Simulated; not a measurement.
# BaIF: settings compared

input.yaml:

```yaml
crystal:
  lattice:
    - [4.672192, 0.0, 0.0]
    - [0.0, 4.672192, 0.0]
    - [0.0, 0.0, 7.993122]
  atoms:
    - { symbol: Ba, position: [0.25, 0.25, 0.1704] }
    - { symbol: Ba, position: [0.75, 0.75, 0.8296] }
    - { symbol: I, position: [0.25, 0.25, 0.6522] }
    - { symbol: I, position: [0.75, 0.75, 0.3478] }
    - { symbol: F, position: [0.75, 0.25, 0.0] }
    - { symbol: F, position: [0.25, 0.75, 0.0] }
  symmetry: { tolerance: 0.0003 }
kpoints:
  mp_grid: { grid: [4, 4, 3], shift: [0, 0, 0] }
magnetization:
  spin_polarized: false
scf:
  occupations: { method: gaussian, width: 0.0112 }
hamiltonian:
  pseudopotentials: { kind: paw }
  xc: pbe
basis:
  ecutwfc: 420
output:
  forces: true
  stress: true
  eigenvalues: true
  write_density: true
  write_potential: true
  elf: true
  volumetric_format: npy
```

Launch command:

```bash
dft run input.yaml --threads 1 --pin off --max-ram 2560MiB --backend cpu --events-out ev --progress --plain --runs-dir out
```

Origin of the cell: a database entry, scaled a little.

Output of this run (shortened):

```
Pseudopotentials: kind: paw
Pseudopotential: Ba, paw, valence charge 10, recommended cutoff 420 eV (normal), Ba.paw
Pseudopotential: I, paw, valence charge 17, recommended cutoff 420 eV (normal), I.paw
Pseudopotential: F, paw, valence charge 7, recommended cutoff 420 eV (normal), F.paw
Functional definition: PBE
  exchange = pbe_x(kappa = kappa, mu = beta*pi^2/3)
  correlation = pbe_c(beta = beta)
Crystal: 6 atoms, lattice volume = 174.485 Å³
Basis set: ecut = 420 eV, 3371 PW (Γ), exchange–correlation on 64×64×108 points (8 copies of the dense FFT grid, shifted against one another)
Bands: 41, of which v1, the nominal top of the filled ones, is band 34 counted from 1 (33 counted from 0)
Symmetry: 16 space group operations
Space group: P4/nmm (ITA 129), of the structure as read, at distance tolerance 1.7e-3 Å
[… 7 lines left out …]
Initial density: superposition of atomic densities (neutral atoms: chi_scale 0, normalization atom), corrected by the library's trained network
Functional: x = pbe(κ = 0.804, μ = 0.219515), c = pbe(β = 0.066725)
SCF iter   1: F=—  HF=-28553.447851 eV  Δρ=9.11e-4  dr2=1.07e-3
SCF iter   2: F=—  HF=-28553.450407 eV  Δρ=9.62e-4  dr2=1.29e-3  defer=25
SCF iter   3: F=—  HF=-28553.450509 eV  Δρ=4.35e-4  dr2=3.21e-4  defer=25
SCF iter   4: F=—  HF=-28553.450950 eV  Δρ=1.29e-4  dr2=2.09e-5  defer=25
SCF iter   5: F=—  HF=-28553.451170 eV  Δρ=7.11e-5  dr2=6.98e-6  defer=25
SCF iter   6: F=—  HF=-28553.451170 eV  Δρ=2.63e-5  dr2=1.24e-6  defer=25
SCF iter   7: F=—  HF=-28553.451170 eV  Δρ=8.46e-6  dr2=1.55e-7  defer=25
SCF iter   8: F=-28553.451170 eV  HF=-28553.451170 eV  Δρ=3.74e-6  dr2=3.36e-8
SCF 1 converged in 8 iterations: F = -28553.451170 eV  dr2 = 3.36e-8
SCF converged after 8 iterations
Free energy (F): -28553.451170 eV
Harris-Foulkes:  -28553.451170 eV  (|F-HF|=2.87e-8)
Internal energy: -28553.451170 eV  (E = F + TS)
E sigma→0 (E₀):  -28553.451170 eV
Fermi energy:    8.162484 eV
--- Per-component energies (eV) ---
  E_band       = -859.178728
  E_kinetic    = 1129.371020
  E_local      = -5677.234743  (includes V_loc(G=0)·N_el)
  E_nonlocal   = 79.775738
  E_hartree    = 2692.414568
  E_xc         = -755.028113
  E_vxc        = -737.032347  (∫ρ·V_xc dr)
  E_paw        = -20486.172553  (= ΣΔE_a)
  E_vpaw       = -1038.881153  (= ΣTr[D̂ρ^β])
  E_aug_tail   = 0.004136  (compensation charges beyond the density's cutoff)
  E_ewald      = -5536.581222
  E_smearing   = -0.000000  (= −TS)
  Σ components = -28553.451170   (vs F -28553.451170, Δ=0.00e0)
--- Forces (eV/Å), atoms counted from 1 ---
  atom   1  Ba    -0.000000     0.000000    -0.011897
  atom   2  Ba     0.000000     0.000000     0.011897
  atom   3  I      0.000000     0.000000    -0.046915
  atom   4  I     -0.000000     0.000000     0.046915
  atom   5  F     -0.000000     0.000000    -0.000000
  atom   6  F      0.000000     0.000000     0.000000
  max |Σ_I F_I| component: 0.00e0 eV/Å
--- Stress (GPa, compression-positive) ---
        0.709468       0.000000      -0.000000
        0.000000       0.709468       0.000000
       -0.000000       0.000000       0.941856
  P = ⅓ Tr σ = 0.7869 GPa (7.869 kbar)
```

The same input was run again with these changes:

1. `scf.eigensolver.kind` default → davidson
2. `scf.algorithm` default → density_mixing
3. `scf.initial_density.chi_scale` default → 0.1; `magnetization` { spin_polarized: false } → { spin_polarized: true } (starts: random); typed moments: Ba1 2, Ba2 0.5, I3 -0.5, I4 2, F5 -0.5, F6 4
4. `basis.ecutwfc` 420 → "44.1 Ry"; typed moments: none

| run | end | SCF iterations | P (GPa) | max force component (eV/Å) | gap on mesh (eV) | moment (μB) | ΔE(σ→0) (meV/atom) |
| --- | --- | --- | --- | --- | --- | --- | --- |
| base | converged | 8 | 0.79 | 0.047 | 3.99 | – | 0 |
| 1 | converged | 6 | 0.79 | 0.047 | 3.99 | – | 0.00 |
| 2 | converged | 8 | 0.79 | 0.047 | 3.99 | – | 0.00 |
| 3 | converged | 14 | 0.79 | 0.047 | 3.99 | 0.00 | 0.00 |
| 4 | converged | 8 | 0.79 | 0.047 | 3.99 | – | -2.00 |

Energies are compared only where functional, datasets, charge and starting cell are the same.

Caveats of the base run: no spin-orbit coupling, though heavy elements are present.

Run 3: a starting moment was lost.

The base run took 8.8 s on 1 thread of Arm Neoverse V2, on a shared host, peak memory 0.42 GiB, from the program's own first density.
